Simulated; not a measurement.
# ZrS3: a stacking-fault curve

The task, for ZrS3: slide the crystal rigidly across a (1 0 -1) plane.

Computed with an electronic-structure code (DFT r2SCAN, scalar-relativistic, plane waves, PAW, unless a step's input says otherwise).

2 further runs of the same task are left out: 2 set aside as unsound or not needed. Runs told in other sessions of the task aren't counted.

### 1 The structure to begin with

The structure is monoclinic, space group P2_1/m (No. 11). Conventional cell: a = 5.185 Å, b = 3.650 Å, c = 9.247 Å, α = 90.00°, β = 97.44°, γ = 90.00°. Around Zr (site symmetry m) lie 8 S at 2.61 to 2.74 Å. Around S (site symmetry m) lie 1 S at 2.07 Å and 2 Zr at 2.62 Å. S (site symmetry m) is surrounded by 4 Zr at 2.61 to 2.74 Å.

Structure file:

```cif
data_structure
_symmetry_space_group_name_H-M 'P2_1/m'
_symmetry_Int_Tables_number 11
_cell_length_a 5.1851
_cell_length_b 3.6497
_cell_length_c 9.2471
_cell_angle_alpha 90.000
_cell_angle_beta 97.436
_cell_angle_gamma 90.000
_cell_volume 173.52
loop_
_atom_site_label
_atom_site_type_symbol
_atom_site_symmetry_multiplicity
_atom_site_Wyckoff_symbol
_atom_site_fract_x
_atom_site_fract_y
_atom_site_fract_z
_atom_site_occupancy
Zr1 Zr 2 e 0.28476 0.75000 0.65078 1
S1 S 2 e 0.87430 0.75000 0.17768 1
S2 S 2 e 0.23777 0.25000 0.44723 1
S3 S 2 e 0.52418 0.25000 0.82169 1
```

It goes back to an entry of the Materials Project, which need not be the stable form.

It is built from the cell relaxed beforehand with the same method (21.69 Å³/atom).

### 2 The reference cell

The cell is repeated 2 times, 16 atoms in all. The reference gives a free energy of -27672.6290 eV, pressure 0.00 GPa, largest force 0.002 eV/Å and gap on the mesh 1.52 eV. It was computed beforehand with the settings of the runs below.

### 3 Setting up a stacking-fault curve

The cut lies on the cell's a–b face, a (1 0 -1) plane of area 36.49 Å², between layers 1.99 Å apart (S below, S above); the cell is 9.5 Å thick. The cut runs through bonds; the cell's widest gap between layers lies elsewhere, and sliding there would cost far less. Vector c is tilted by f times 1·a + 0·b (length 3.650 Å) with the atoms' Cartesian places fixed: one unrelaxed fault per cell.

### 4 f = 0.200

input.yaml

```yaml
crystal:
  lattice:
    - [0.0, -3.6497172487, 0.0]
    - [-3.9918323301, 0.0, -9.1678426574]
    - [10.3701277595, -0.7299434497, -0.0039791068]
  atoms:
    - { symbol: Zr, position: [0.1866018082, 0.3492177734, 0.3169909591] }
    - { symbol: Zr, position: [0.0866018082, 0.3492177734, 0.8169909591] }
    - { symbol: Zr, position: [0.6133981918, 0.6507822266, 0.6830090409] }
    - { symbol: Zr, position: [0.7133981918, 0.6507822266, 0.1830090409] }
    - { symbol: S, position: [0.0803378462, 0.8223229409, 0.8483107688] }
    - { symbol: S, position: [0.1803378462, 0.8223229409, 0.3483107688] }
    - { symbol: S, position: [0.7196621538, 0.1776770591, 0.1516892312] }
    - { symbol: S, position: [0.6196621538, 0.1776770591, 0.6516892312] }
    - { symbol: S, position: [0.6709465075, 0.5527671247, 0.3952674626] }
    - { symbol: S, position: [0.5709465075, 0.5527671247, 0.8952674626] }
    - { symbol: S, position: [0.1290534925, 0.4472328753, 0.6047325374] }
    - { symbol: S, position: [0.2290534925, 0.4472328753, 0.1047325374] }
    - { symbol: S, position: [0.6797514378, 0.1783100654, 0.3512428108] }
    - { symbol: S, position: [0.5797514378, 0.1783100654, 0.8512428108] }
    - { symbol: S, position: [0.1202485622, 0.8216899346, 0.6487571892] }
    - { symbol: S, position: [0.2202485622, 0.8216899346, 0.1487571892] }
basis:
  ecutwfc: 500
kpoints:
  mp_grid: { grid: [7, 3, 3] }
hamiltonian:
  xc: r2scan
scf:
  occupations: { method: gaussian, width: 0.05 }
output:
  forces: true
  stress: true
  eigenvalues: true
```

Launch:

```console
dft run input.yaml --threads 2 --pin off --max-ram 5120MiB --backend cpu --events-out ev --progress --plain --runs-dir out
```

The log of the run, shortened:

```text
Warning: RAYON_NUM_THREADS=2 ignored (pool sized by the plan → 2); use --threads N
[...]
Pseudopotentials: kind: paw
Pseudopotential: Zr, paw, valence charge 12, recommended cutoff 500 eV (meta_gga), Zr.paw
Pseudopotential: S, paw, valence charge 6, recommended cutoff 500 eV (meta_gga), S.paw
Functional definition: r2SCAN
[...]
Crystal: 16 atoms, lattice volume = 347.043 Å³
Basis set: ecut = 500 eV, 8835 PW (Γ), exchange–correlation on 108×300×320 points (64 copies of the dense FFT grid, shifted against one another)
Bands: 76, of which v1, the nominal top of the filled ones, is band 60 counted from 1 (59 counted from 0)
Symmetry: 2 space group operations
Space group: P-1 (ITA 2), of the structure as read, at distance tolerance 7.0e-5 Å
k-points: 32 of 63
[...]
SCF iter   1: F=—  HF=-27671.816686 eV  |F-HF|=—  |Δ(HF+E_count)|=         —  Δρ=8.29e-3  dr2=3.48e-1  dr2_τ=2.11e-1  ethr=1.77e-3  ⟨swp⟩=5.9  Hψ=9869  notcnv=0  defer=8
[...]
SCF iter   8: F=-27672.066968 eV  HF=-27672.066968 eV  |F-HF|=6.17e-8  |Δ(HF+E_count)|=   1.28e-7  Δρ=3.19e-6  dr2=9.57e-8  dr2_τ=6.40e-9  ethr=8.33e-11  ⟨swp⟩=12.2  Hψ=10329  notcnv=0
[...]
SCF converged after 8 iterations
Free energy (F): -27672.066968 eV
[...]
E sigma→0 (E₀):  -27672.066968 eV
Fermi energy:    7.650569 eV
[...]
--- Forces (eV/Å), atoms counted from 1 ---
  atom   1  Zr    -0.03297220     0.09842398    -0.01774674
  atom   2  Zr    -0.13717551    -0.52352894    -0.08575825
  atom   3  Zr     0.03297220    -0.09842398     0.01774674
  atom   4  Zr     0.13717551     0.52352894     0.08575825
  atom   5  S      0.04853205     0.04454170     0.02289806
  atom   6  S      0.02225093     0.02606785    -0.05726268
  atom   7  S     -0.04853205    -0.04454170    -0.02289806
  atom   8  S     -0.02225093    -0.02606785     0.05726268
[...]
--- Stress (GPa, compression-positive) ---
        0.283548       2.035280      -0.413842
        2.035280      -0.591877      -0.614554
       -0.413842      -0.614554       0.364868
  P = ⅓ Tr σ = 0.0188 GPa (0.188 kbar)
--- Band table (eV; the first three rows and the last of 32) ---
[...]
```

Wall time 1.8 min (2 threads of Intel Xeon at 2.50GHz (Skylake/Cascade Lake), shared host); peak memory 1.8 GiB.

### 5 At f = 0.400

input.yaml

```yaml
crystal:
  lattice:
    - [0.0, -3.6497172487, 0.0]
    - [-3.9918323301, 0.0, -9.1678426574]
    - [10.3701277595, -1.4598868995, -0.0039791068]
  atoms:
    - { symbol: Zr, position: [0.1232036164, 0.3492177734, 0.3169909591] }
    - { symbol: Zr, position: [-0.0767963836, 0.3492177734, 0.8169909591] }
    - { symbol: Zr, position: [0.4767963836, 0.6507822266, 0.6830090409] }
    - { symbol: Zr, position: [0.6767963836, 0.6507822266, 0.1830090409] }
    - { symbol: S, position: [-0.0893243075, 0.8223229409, 0.8483107688] }
    - { symbol: S, position: [0.1106756925, 0.8223229409, 0.3483107688] }
    - { symbol: S, position: [0.6893243075, 0.1776770591, 0.1516892312] }
    - { symbol: S, position: [0.4893243075, 0.1776770591, 0.6516892312] }
    - { symbol: S, position: [0.591893015, 0.5527671247, 0.3952674626] }
    - { symbol: S, position: [0.391893015, 0.5527671247, 0.8952674626] }
    - { symbol: S, position: [0.008106985, 0.4472328753, 0.6047325374] }
    - { symbol: S, position: [0.208106985, 0.4472328753, 0.1047325374] }
    - { symbol: S, position: [0.6095028757, 0.1783100654, 0.3512428108] }
    - { symbol: S, position: [0.4095028757, 0.1783100654, 0.8512428108] }
    - { symbol: S, position: [-0.0095028757, 0.8216899346, 0.6487571892] }
    - { symbol: S, position: [0.1904971243, 0.8216899346, 0.1487571892] }
basis:
  ecutwfc: 500
kpoints:
  mp_grid: { grid: [7, 3, 3] }
hamiltonian:
  xc: r2scan
scf:
  occupations: { method: gaussian, width: 0.05 }
output:
  forces: true
  stress: true
  eigenvalues: true
```

Launch:

```console
dft run input.yaml --threads 2 --pin off --max-ram 5120MiB --backend cpu --events-out ev --progress --plain --runs-dir out
```

The log of the run, shortened:

```text
Warning: RAYON_NUM_THREADS=2 ignored (pool sized by the plan → 2); use --threads N
[...]
[... 4 set-up lines as earlier in the session ...]
[...]
Crystal: 16 atoms, lattice volume = 347.043 Å³
Basis set: ecut = 500 eV, 8837 PW (Γ), exchange–correlation on 108×300×320 points (64 copies of the dense FFT grid, shifted against one another)
Bands: 76, of which v1, the nominal top of the filled ones, is band 60 counted from 1 (59 counted from 0)
[... 2 set-up lines as earlier in the session ...]
k-points: 32 of 63
[...]
SCF converged after 9 iterations
Free energy (F): -27670.900047 eV
[...]
E sigma→0 (E₀):  -27670.900047 eV
Fermi energy:    7.758805 eV
[...]
--- Forces (eV/Å), atoms counted from 1 ---
  atom   1  Zr    -0.09113542     0.08170078    -0.07618541
  atom   2  Zr    -0.52499961    -0.40574159    -0.13534096
  atom   3  Zr     0.09113542    -0.08170078     0.07618541
  atom   4  Zr     0.52499961     0.40574159     0.13534096
  atom   5  S      0.11361059     0.01701929     0.05961411
  atom   6  S      0.06453764     0.00798211    -0.12160605
  atom   7  S     -0.11361059    -0.01701929    -0.05961411
  atom   8  S     -0.06453764    -0.00798211     0.12160605
[...]
--- Stress (GPa, compression-positive) ---
        1.547642       1.721616      -1.189802
        1.721616      -1.773717      -0.441955
       -1.189802      -0.441955       0.980038
  P = ⅓ Tr σ = 0.2513 GPa (2.513 kbar)
--- Band table (eV; the first three rows and the last of 32) ---
[...]
```

It took 1.9 min on 2 threads of Intel Xeon at 2.50GHz (Skylake/Cascade Lake), shared host; peak memory 1.8 GiB.

### 6 Point f = 0.100

input.yaml

```yaml
crystal:
  lattice:
    - [0.0, -3.6497172487, 0.0]
    - [-3.9918323301, 0.0, -9.1678426574]
    - [10.3701277595, -0.3649717249, -0.0039791068]
  atoms:
    - { symbol: Zr, position: [0.2183009041, 0.3492177734, 0.3169909591] }
    - { symbol: Zr, position: [0.1683009041, 0.3492177734, 0.8169909591] }
    - { symbol: Zr, position: [0.6816990959, 0.6507822266, 0.6830090409] }
    - { symbol: Zr, position: [0.7316990959, 0.6507822266, 0.1830090409] }
    - { symbol: S, position: [0.1651689231, 0.8223229409, 0.8483107688] }
    - { symbol: S, position: [0.2151689231, 0.8223229409, 0.3483107688] }
    - { symbol: S, position: [0.7348310769, 0.1776770591, 0.1516892312] }
    - { symbol: S, position: [0.6848310769, 0.1776770591, 0.6516892312] }
    - { symbol: S, position: [0.7104732537, 0.5527671247, 0.3952674626] }
    - { symbol: S, position: [0.6604732537, 0.5527671247, 0.8952674626] }
    - { symbol: S, position: [0.1895267463, 0.4472328753, 0.6047325374] }
    - { symbol: S, position: [0.2395267463, 0.4472328753, 0.1047325374] }
    - { symbol: S, position: [0.7148757189, 0.1783100654, 0.3512428108] }
    - { symbol: S, position: [0.6648757189, 0.1783100654, 0.8512428108] }
    - { symbol: S, position: [0.1851242811, 0.8216899346, 0.6487571892] }
    - { symbol: S, position: [0.2351242811, 0.8216899346, 0.1487571892] }
basis:
  ecutwfc: 500
kpoints:
  mp_grid: { grid: [7, 3, 3] }
hamiltonian:
  xc: r2scan
scf:
  occupations: { method: gaussian, width: 0.05 }
output:
  forces: true
  stress: true
  eigenvalues: true
  write_density: true
  write_potential: true
  elf: true
  volumetric_format: npy
```

Launch:

```console
dft run input.yaml --threads 2 --pin off --max-ram 5120MiB --backend cpu --events-out ev --progress --plain --runs-dir out
```

The log of the run, shortened:

```text
Warning: RAYON_NUM_THREADS=2 ignored (pool sized by the plan → 2); use --threads N
[...]
[... 4 set-up lines as earlier in the session ...]
[...]
Crystal: 16 atoms, lattice volume = 347.043 Å³
Basis set: ecut = 500 eV, 8817 PW (Γ), exchange–correlation on 108×300×320 points (64 copies of the dense FFT grid, shifted against one another)
Bands: 76, of which v1, the nominal top of the filled ones, is band 60 counted from 1 (59 counted from 0)
[... 2 set-up lines as earlier in the session ...]
k-points: 32 of 63
[...]
SCF converged after 8 iterations
Free energy (F): -27672.483068 eV
[...]
E sigma→0 (E₀):  -27672.483068 eV
Fermi energy:    7.517447 eV
[...]
--- Forces (eV/Å), atoms counted from 1 ---
  atom   1  Zr    -0.00956172     0.05653702    -0.00457558
  atom   2  Zr    -0.03023441    -0.29757336    -0.02804930
  atom   3  Zr     0.00956172    -0.05653702     0.00457558
  atom   4  Zr     0.03023441     0.29757336     0.02804930
  atom   5  S      0.01472574     0.03337838     0.00648901
  atom   6  S      0.00659344     0.01834524    -0.01651148
  atom   7  S     -0.01472574    -0.03337838    -0.00648901
  atom   8  S     -0.00659344    -0.01834524     0.01651148
[...]
--- Stress (GPa, compression-positive) ---
        0.044893       1.129884      -0.110484
        1.129884      -0.148490      -0.357926
       -0.110484      -0.357926       0.097895
  P = ⅓ Tr σ = -0.0019 GPa (-0.019 kbar)
--- Band table (eV; the first three rows and the last of 32) ---
[...]
```

Run time: 2 min. Hardware: 2 threads of Intel Xeon at 2.50GHz (Skylake/Cascade Lake), shared host; peak memory 1.8 GiB.

Density in a lattice plane of the grid's cell (edges 10.00 and 10.38 Å, at 0.185 of the third edge), which holds Zr and S.

Ten even steps from ' ' (0.01 e/Å³) to '@' (4.02 e/Å³):
```
                                          ..    
                ..--::                ..::::..  
              ==@@@@**..            ::..  ::..  
            ..%%%%@@==            ..::::::..    
            ..++**--                ..::::..    
                    ........        ..::::::..  
                  ..::::::..      ..::..  ::..  
                  ::..  ::..      ..::::::..    
                  ::::::..          ....        
                  ....                          
                                          ..    
                ..--::                ..::::..  
              ==@@@@**..            ::..  ::..  
            ..%%@@@@==            ..::::::..    
            ..==++::                ..::::..    
                    ........        ..::::::..  
                  ..::::::..        ::::..::..  
                  ::....::..      ..::::::..    
                  ::::::..          ....        
                  ....                          
```
Columns run along the first of these edges and rows up along the second, over one cell in 24 and 20 even steps from the bottom left corner. Atoms in the plane (fractional): Zr at (0.35, 0.32), Zr at (0.35, 0.82), S at (0.82, 0.85), S at (0.82, 0.35), S at (0.45, 0.60), S at (0.82, 0.65).

ELF in the same plane.

Ten even steps from ' ' (0.01) to '@' (0.94):
```
==              ..::::..            ..==##@@@@%%
--              ==##**..  ..      ::######@@@@%%
          ....####**%%::        ::##%%--  ##%%++
            ==%%--**##          ++%%%%==++##++..
..          ==%%%%**..::----....--****##%%##**++
::          ......--%%%%%%##**::..--++**==##@@%%
..              ++@@@@==##@@##::::##%%::  %%@@%%
              --%%%%::  ##%%++..++%%%%++##@@%%--
              ==%%@@####%%++..  --########==..  
              --##@@@@%%--        ....    ..----
==              ::::::..            ..==##@@@@%%
--              ==##**..  ..      ::######@@@@%%
        ......####**%%::        ::##%%--  ##%%++
            ==%%--**##          ==%%%%==++##++..
..          ==%%%%**..::----....--****######**++
::          ......--%%%%%%##**....::++**++##@@%%
..    ........  ++@@@@++##@@##..::**%%--..@@@@%%
      ....    ::%%%%--..##%%++..==%%@@**%%@@%%--
              ==%%@@%%%%%%++..  --######**==    
              --##@@@@##--        ....    ..----
```
Columns run along the first of these edges and rows up along the second, over one cell in 24 and 20 even steps from the bottom left corner. Atoms in the plane (fractional): Zr at (0.35, 0.32), Zr at (0.35, 0.82), S at (0.82, 0.85), S at (0.82, 0.35), S at (0.45, 0.60), S at (0.82, 0.65).

Both are smooth fields of the valence electrons: close to the nuclei they are not physical.

Maxima of ELF outside the ion cores: 0.95 beside S, off the lines to its neighbours, 0.8 Å from S; 0.91 in the shell around S, 0.8 Å from S; 0.90 on the S–Zr line, 0.8 Å from S.

### 7 At f = 0.300

input.yaml

```yaml
crystal:
  lattice:
    - [0.0, -3.6497172487, 0.0]
    - [-3.9918323301, 0.0, -9.1678426574]
    - [10.3701277595, -1.0949151746, -0.0039791068]
  atoms:
    - { symbol: Zr, position: [0.1549027123, 0.3492177734, 0.3169909591] }
    - { symbol: Zr, position: [0.0049027123, 0.3492177734, 0.8169909591] }
    - { symbol: Zr, position: [0.5450972877, 0.6507822266, 0.6830090409] }
    - { symbol: Zr, position: [0.6950972877, 0.6507822266, 0.1830090409] }
    - { symbol: S, position: [-0.0044932306, 0.8223229409, 0.8483107688] }
    - { symbol: S, position: [0.1455067694, 0.8223229409, 0.3483107688] }
    - { symbol: S, position: [0.7044932306, 0.1776770591, 0.1516892312] }
    - { symbol: S, position: [0.5544932306, 0.1776770591, 0.6516892312] }
    - { symbol: S, position: [0.6314197612, 0.5527671247, 0.3952674626] }
    - { symbol: S, position: [0.4814197612, 0.5527671247, 0.8952674626] }
    - { symbol: S, position: [0.0685802388, 0.4472328753, 0.6047325374] }
    - { symbol: S, position: [0.2185802388, 0.4472328753, 0.1047325374] }
    - { symbol: S, position: [0.6446271568, 0.1783100654, 0.3512428108] }
    - { symbol: S, position: [0.4946271568, 0.1783100654, 0.8512428108] }
    - { symbol: S, position: [0.0553728432, 0.8216899346, 0.6487571892] }
    - { symbol: S, position: [0.2053728432, 0.8216899346, 0.1487571892] }
basis:
  ecutwfc: 500
kpoints:
  mp_grid: { grid: [7, 3, 3] }
hamiltonian:
  xc: r2scan
scf:
  occupations: { method: gaussian, width: 0.05 }
output:
  forces: true
  stress: true
  eigenvalues: true
```

Launch:

```console
dft run input.yaml --threads 2 --pin off --max-ram 5120MiB --backend cpu --events-out ev --progress --plain --runs-dir out
```

The log of the run, shortened:

```text
Warning: RAYON_NUM_THREADS=2 ignored (pool sized by the plan → 2); use --threads N
[...]
[... 4 set-up lines as earlier in the session ...]
[...]
Crystal: 16 atoms, lattice volume = 347.043 Å³
Basis set: ecut = 500 eV, 8803 PW (Γ), exchange–correlation on 108×300×320 points (64 copies of the dense FFT grid, shifted against one another)
Bands: 76, of which v1, the nominal top of the filled ones, is band 60 counted from 1 (59 counted from 0)
[... 2 set-up lines as earlier in the session ...]
k-points: 32 of 63
[...]
SCF converged after 9 iterations
Free energy (F): -27671.471451 eV
[...]
E sigma→0 (E₀):  -27671.471451 eV
Fermi energy:    7.753833 eV
[...]
--- Forces (eV/Å), atoms counted from 1 ---
  atom   1  Zr    -0.06208138     0.11187876    -0.04248889
  atom   2  Zr    -0.32491356    -0.58676986    -0.12799216
  atom   3  Zr     0.06208138    -0.11187876     0.04248889
  atom   4  Zr     0.32491356     0.58676986     0.12799216
  atom   5  S      0.08495182     0.03436223     0.04327511
  atom   6  S      0.04313646     0.01989136    -0.09905094
  atom   7  S     -0.08495182    -0.03436223    -0.04327511
  atom   8  S     -0.04313646    -0.01989136     0.09905094
[...]
--- Stress (GPa, compression-positive) ---
        0.836291       2.371799      -0.822122
        2.371799      -1.209777      -0.663586
       -0.822122      -0.663586       0.697614
  P = ⅓ Tr σ = 0.1080 GPa (1.080 kbar)
--- Band table (eV; the first three rows and the last of 32) ---
[...]
```

Run time: 1.9 min. Hardware: 2 threads of Intel Xeon at 2.50GHz (Skylake/Cascade Lake), shared host; peak memory 1.8 GiB.

### 8 All points together

All points in order; energies are free energies above the reference cell:

```
    f  γ (mJ/m²)  shear traction (GPa)  gap on the mesh (eV)
0.000          0                   0.0                  1.52
0.100         64                   3.5                  1.36
0.200        247                   6.4                  1.23
0.300        508                   7.6                  1.18
0.400        759                   5.6                  1.06
```

Not run, since symmetry makes them alike: 0.600 repeats 0.400, 0.800 repeats 0.200. Energy, pressure and gap are the same there.

### 9 Outcome

```
                      quantity                   value
  highest fault energy sampled  759 mJ/m² at f = 0.400
largest shear traction sampled                 7.6 GPa
```

**Reading.** The highest point computed is 759 mJ/m², at f = 0.400; the true top can lie between points. Nothing is relaxed, so these energies are upper bounds; letting the layers move apart would lower them. The gap on the mesh stays between 1.06 and 1.52 eV. Layers here are held mostly by dispersion, which this level lacks, so their spacing and the stiffness across them are unreliable there.
